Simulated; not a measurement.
The system is Ga2O3.

```xyz
10
Lattice="2.5879 1.4655 4.3652 -2.3592 1.5419 4.2134 0.1805 -3.3804 4.4091" Properties=species:S:1:pos:R:3 pbc="T T T"
Ga    0.0309   -0.1426    4.5307
Ga    0.0656   -0.0339    1.8673
Ga    0.2201   -0.1871    8.3629
Ga    0.3181   -0.3293   11.0919
O    -0.7770    1.4584    7.5681
O    -0.4914   -1.9835    7.6013
O     1.9957   -0.0728    7.6518
O     1.2031   -1.8266    5.4588
O     0.9167    1.4940    5.4508
O    -1.4356   -0.2417    5.3545
```

- Program: an electronic-structure code
- Task: relaxation of cell and atoms
- Functional: PBE
- Potentials or basis: built-in PAW
- Cutoff: 420 eV (not typed: the program's choice for these potentials)
- k mesh: 7 × 7 × 6
- Occupations: fermi-dirac, width 0.05 eV
- Spin: no spin polarisation

At the start: volume 10.44 Å³/atom.

Q: How do energy, volume and symmetry change on relaxing?

A: It ends after 10 steps and the volume is 10.06 Å³/atom (-3.6 %); space group R-3c (No. 167, to 0.05 Å).

The path:
```csv
step,energy change (eV),largest force (eV/Å),volume (Å³)
1,0.0000,4.9705,104.41
2,-1.1460,2.9924,103.83
3,-1.8716,0.2084,101.55
4,-1.8915,0.1189,100.06
5,-1.8932,0.0097,100.42
6,-1.9164,0.0112,100.42
7,-1.9179,0.0024,100.59
8,-1.9188,0.0023,100.59
9,-1.9188,0.0002,100.60
10,-1.9189,0.0002,100.60
```

Final structure:
```cif
data_structure
_symmetry_space_group_name_H-M 'P 1'
_symmetry_Int_Tables_number 1
_cell_length_a 5.3990
_cell_length_b 5.3988
_cell_length_c 5.3989
_cell_angle_alpha 55.863
_cell_angle_beta 55.861
_cell_angle_gamma 55.861
_cell_volume 100.60
loop_
_atom_site_label
_atom_site_type_symbol
_atom_site_fract_x
_atom_site_fract_y
_atom_site_fract_z
_atom_site_occupancy
Ga1 Ga 0.35585 0.35584 0.35584 1
Ga2 Ga 0.14415 0.14416 0.14416 1
Ga3 Ga 0.64415 0.64416 0.64416 1
Ga4 Ga 0.85585 0.85584 0.85584 1
O1 O 0.55313 0.94687 0.25000 1
O2 O 0.25000 0.55313 0.94687 1
O3 O 0.94687 0.25000 0.55313 1
O4 O 0.44687 0.05313 0.75000 1
O5 O 0.75000 0.44687 0.05313 1
O6 O 0.05313 0.75000 0.44687 1
```

Caveat: the plane-wave basis is chosen anew once the cell has moved, so the energies of steps on either side of that aren't comparable; the pressure holds a Pulay correction of +0.8 GPa for the finite cutoff.

Timing: the PBE cell relaxation behind this (10 atoms in its input) took 4.4 min of wall time on 4 threads of Arm Neoverse V2, with a peak memory of 0.93 GiB. Command: `dft run input.yaml --threads 4 --pin off --max-ram 11264MiB --backend cpu --events-out ev --progress --plain --runs-dir out`. The host was shared with other jobs. The program was a development build.
